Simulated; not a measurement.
# HgS

**The experiment.** The Crystallography Open Database holds a cell as deposited of cubic HgS (space group F-43m), temperature not stated (1963): a = 5.852 Å, 25.05 Å³/atom.

The computed numbers are results of PBE, scalar-relativistic (no spin polarisation) in a plane-wave PAW code at 420 eV, Γ-centred 10×10×10 mesh, 0.05 eV Gaussian smearing; PAW files: the program's generated set soft_2.

```
Hg S
1.0
     0.00000    2.99551    2.99551
     2.99551    0.00000    2.99551
     2.99551    2.99551    0.00000
Hg S
1 1
Direct
  0.00000 0.00000 0.00000
  0.75000 0.75000 0.75000
```

The chain of runs began from a cell as deposited in COD, expanded in volume.

The geometry was relaxed with PBE and stays fixed; the gap of the first row includes a band path, the others are on their meshes. A negative pressure means that the level wants a smaller cell.

```tsv
level	k-mesh	gap (eV)	P (GPa)	rough cost (core-min)
PBE	10×10×10	metal	0.0	–
PBEsol	10×10×10	metal	-3.0	0.08
LDA	10×10×10	metal	-4.9	0.09
```

And under r²SCAN (10×10×10, 500 eV): gap, pressure?

Gap zero (metallic), pressure -1.7 GPa; cost of the order of 13 core-seconds.

And under PBE with spin–orbit coupling (10×10×10): gap, pressure?

Gap 0.09 eV (close to the smearing width), pressure -0.6 GPa; cost about 26 core-seconds.

**Reading the ladder.**

To first order a pressure P at this geometry moves the equilibrium volume by ΔV/V ≈ P/B0, with B0 = 50 GPa from PBE's equation of state: PBE with spin–orbit coupling −0.58/50.3 = −1.2 %, about 26.6 Å³/atom; r²SCAN −1.71/50.3 = −3.4 %, about 26.0 Å³/atom; PBEsol −3.04/50.3 = −6.0 %, about 25.3 Å³/atom; LDA −4.91/50.3 = −9.8 %, about 24.3 Å³/atom (from 26.88). These are estimates, not relaxations, and those over 6 % overshoot where the cell shrinks, since it stiffens.

The database's cell has 25.05 Å³/atom; among these estimates PBEsol comes closest. Those rows lack spin–orbit coupling, which by its own row shifts the volume by −1.2 %, enough to change the order.

The pressures rise from LDA over PBEsol to PBE. The gradient terms favour an uneven density and so weaken the binding; PBEsol's are smaller than PBE's, and LDA has none.

**Against experiment.** PBE gives 5.991 Å and 26.88 Å³/atom, +7.3 % in volume (+2.4 % in length) from the database's cell. PBE usually overestimates volumes, but by less than this. The static lattice also lacks zero-point motion and thermal expansion, roughly 0.9 to 2.3 % in volume at 300 K (room temperature assumed) by Grüneisen's rule, γ·3k_BT/(B0·V0) with γ of 1 to 2.5, so its own overestimate is larger than the figure. Spin–orbit coupling, left out, also moves the volume of such heavy elements' compounds. The database's entry may also be off.

Gaps under 0.15 eV aren't resolved from a metal at this smearing.

A gap on the mesh alone may close between its points.

Pressures are a third of the stress tensor's trace; costs are rough, on shared cores (Arm Neoverse V2).

All the scalar-relativistic levels make cubic HgS metallic, although their preferred volumes differ, so the missing gap probably reflects the order of the bands more than the choice among these functionals. Relativity contracts and stabilises the Hg 6s shell, lowering the s-like conduction state, while the shallow, filled 5d shell pushes the S 3p valence states up. If the s-like level falls below the p-like top at Γ, the Fermi level sits in a threefold degenerate, partly filled p-like set, and symmetry forbids a gap.

Spin–orbit coupling can lift that degeneracy. In HgS the Hg 5d admixture counteracts the sulfur p contribution and can reverse the usual splitting, leaving a filled quartet below an empty doublet. The small opening in the spin–orbit row would fit this picture but doesn't establish it. Semilocal functionals tend to place the s-like level too low relative to the valence p states, so the metallic result is no proof of an inverted order in the real material. Without band symmetries or a topological invariant, no topological phase can be assigned.
